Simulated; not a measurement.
Runs of the program on InP. Symmetry: P6_3mc, No. 186, hexagonal system. The conventional cell has a = 4.168 Å, b = 4.168 Å, c = 6.840 Å, α = 90.00°, β = 90.00°, γ = 120.00°. Around In (site symmetry 3m) lie 4 P at 2.55 to 2.56 Å. Around P (site symmetry 3m) lie 4 In at 2.55 to 2.56 Å. Measurements of this composition are mostly on another form, of space group No. 216.

```csv
task,level,spin,cell,k mesh,cutoff (eV),points for each segment of the path,gap on the mesh (eV),pressure (GPa),relaxed volume (Å³/atom),largest force (eV/Å)
band structure,BLYP,off,as given,7 × 7 × 4,420,14,0.53,5.1,-,0.01
band structure,r2SCAN,"SOC, no magnetisation",as given,5 × 5 × 3,500,14,1.08,0.0,-,0.01
relaxation of cell and atoms,RPBE+D4,off,relaxed,7 × 7 × 4,420,-,(b),0.0,25.50,-
band structure,LDA,off,as given,7 × 7 × 4,420,14,0.42,-2.6,-,-
band structure,LDA,"SOC, no magnetisation",as given,5 × 5 × 3,420,14,0.39,-2.7,-,-
relaxation of cell and atoms,PBEsol,off,relaxed,7 × 7 × 4,420,-,0.64,0.0,25.38,-
relaxation of cell and atoms,revPBE,off,relaxed,7 × 7 × 4,420,-,(a),0.0,27.03,-
band structure,PBEsol,off,as given,7 × 7 × 4,420,14,0.56,-0.9,-,-
```

Alike in all rows: potentials or basis built-in PAW; smearing fermi-dirac 0.05 eV.

Fill in the values left out.

(a) 0.48; (b) 0.84.

Caveats: the PAW data sets come from PBE, with cores solved anew for the run's functional, which leaves a small shift of forces and pressure; spin-orbit coupling is left out, which moves the levels of the heavy elements (some runs); odd divisions of the mesh miss points on the zone boundary, where band edges often lie, so the gap on the mesh can be too wide (some runs); the plane-wave basis is chosen anew once the cell has moved, so the energies of steps on either side of that aren't comparable (some runs).

A k mesh can miss the band edges, and rows without SOC leave out spin-orbit coupling on In.

Runs at the PBE level aren't shown here.

Time and hardware: 8 timed runs behind this (inputs of 4 atoms) took 11 s to 2.1 min of wall time each (median 16 s), on 2 threads of Intel Xeon at 2.7 GHz. Among them: BLYP band structure, 11 s; LDA band structure, 14 s; RPBE+D4 cell relaxation, 16 s; PBEsol cell relaxation, 16 s; LDA band structure with spin-orbit coupling, 77 s; r2SCAN band structure with spin-orbit coupling, 2.1 min. This isn't a like-for-like benchmark. The hosts were shared, so the times are rough. The program was a development build.
